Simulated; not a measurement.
# What a change of settings does to a run on YbN

Structure from Materials Project entry mp-1066 (possibly hypothetical). The listed cell was then made from it by scaling, straining or moving an atom.

First run: DFT, PBE, PAW with the program's default frozen-core files, scalar-relativistic.

Command: `dft run input.yaml --threads 1 --pin off --max-ram 3072MiB --backend cpu --events-out ev --progress --plain --runs-dir out` The run took 72 s on 1 thread of Intel(R) Xeon(R) Platinum 8259CL CPU @ 2.50GHz (Skylake/Cascade Lake) (shared host), peak memory 0.5 GiB.

```yaml
crystal:
  lattice:
    - [0.0, 2.5277514235, 2.5277514235]
    - [2.5277514235, 0.0, 2.5277514235]
    - [2.5277514235, 2.5277514235, 0.0]
  atoms:
    - { symbol: Yb, position: [0.0, 0.0, 0.0] }
    - { symbol: "N", position: [0.5, 0.5, 0.5], spin: 1.0 }
magnetization:
  spin_polarized: true
kpoints:
  mp_grid: { grid: [12, 12, 12] }
scf:
  occupations: { method: fermi_dirac, width: 0.05 }
hamiltonian:
  xc: pbe
  pseudopotentials: { kind: paw }
output:
  forces: true
  stress: true
  efg: { contact_densities: true }
  write_density: true
  write_potential: true
  elf: true
  volumetric_format: npy
relax:
  f_tol: 0.005
  max_steps: 80
  cell: {}
```

Result: converged; relaxed volume 13.819 Å³/atom; moment 0.00 μB; 89 SCF iterations in all.

Where the f shell is localised, expect the real compound to differ from this run without U.

No spin–orbit coupling, which matters for the heavy atoms here.

The input is then changed:

```diff
@@ -12,7 +12,7 @@
   mp_grid: { grid: [12, 12, 12] }
 scf:
-  occupations: { method: fermi_dirac, width: 0.05 }
+  occupations: { method: cold, width: 0.3 }
 hamiltonian:
-  xc: pbe
+  xc: revpbe
   pseudopotentials: { kind: paw }
 output:
```

Q: What does the second run give?

A: It converged; relaxed volume 14.115 Å³/atom; moment 0.73 μB; 84 SCF iterations in all.
